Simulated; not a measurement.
Set up this calculation, as the native input.

* Task: relaxation of cell and atoms
* Functional: PBE
* Potentials or basis: built-in PAW
* Cutoff: 420 eV (not typed: the program's choice for these potentials)
* k mesh: 6 × 6 × 5
* Occupations: fermi-dirac, width 0.05 eV
* Spin: no spin polarisation

The system is SiO2.

```xyz
9
Lattice="5.0605 0.0000 0.0000 -2.5303 4.3825 0.0000 0.0000 0.0000 5.5414" Properties=species:S:1:pos:R:3 pbc="T T T"
Si    2.5303    0.0000    0.0000
Si    1.2651    2.1913    3.6942
Si   -1.2651    2.1913    1.8471
O    -0.9468    3.4683    0.9236
O     0.0000    1.8284    2.7707
O     1.5835    0.9142    4.6178
O     3.4770    0.9142    0.9236
O     2.5303    2.5541    2.7707
O     0.9468    3.4683    4.6178
```

The cell comes from a database or a generator and needn't be the stable form of this composition.

These files were run (other wordings do the same):

input.yaml

```yaml
crystal:
  lattice:
    - [5.0605222284, 0.0, 0.0]
    - [-2.5302611142, 4.3825408062, 0.0]
    - [0.0, 0.0, 5.54135331]
  atoms:
    - { symbol: Si, position: [0.5, 0.0, 0.0] }
    - { symbol: Si, position: [0.5, 0.5, 0.6666666667] }
    - { symbol: Si, position: [0.0, 0.5, 0.3333333333] }
    - { symbol: O, position: [0.20860537, 0.79139463, 0.1666666667] }
    - { symbol: O, position: [0.20860537, 0.41721074, 0.5] }
    - { symbol: O, position: [0.41721074, 0.20860537, 0.8333333333] }
    - { symbol: O, position: [0.79139463, 0.20860537, 0.1666666667] }
    - { symbol: O, position: [0.79139463, 0.58278926, 0.5] }
    - { symbol: O, position: [0.58278926, 0.79139463, 0.8333333333] }
hamiltonian:
  xc: pbe
  pseudopotentials: { kind: paw }
kpoints:
  mp_grid: { grid: [6, 6, 5] }
scf:
  occupations: { method: fermi_dirac, width: 0.05 }
output:
  forces: true
  stress: true
  eigenvalues: true
relax:
  f_tol: 0.01
  max_steps: 40
  cell: { stress_tol: 0.05 }
```

Potentials or basis: built-in PAW.

Run with:

```sh
$ dft run input.yaml --threads 4 --pin off --max-ram 11264MiB --backend cpu --events-out ev --progress --plain --runs-dir out
```

Results of the run:

```yaml
Relaxed_volume: 14.01 Å³/atom
Relaxed_cell: a = 5.105 Å, b = 5.105 Å, c = 5.585 Å, α = 90.00°, β = 90.00°, γ = 120.00°
Space_group_after_relaxing_to_0.05_Å: P6_422 (No. 181)
Energy_gained_by_relaxing: 5.8 meV/atom
Ionic_steps: 7
Pressure_after_relaxing: 0.0 GPa
Band_gap_on_the_k_mesh: 5.54 eV, indirect (least direct gap 5.73 eV)
```

Caveat: odd divisions of the mesh miss points on the zone boundary, where band edges often lie, so the gap on the mesh can be too wide; the plane-wave basis is chosen anew once the cell has moved, so the energies of steps on either side of that aren't comparable; the pressure holds a Pulay correction of +0.6 GPa for the finite cutoff.

Wall time 27 s on 4 threads of Arm Neoverse N1, with other jobs on the host, peak memory 0.43 GiB.
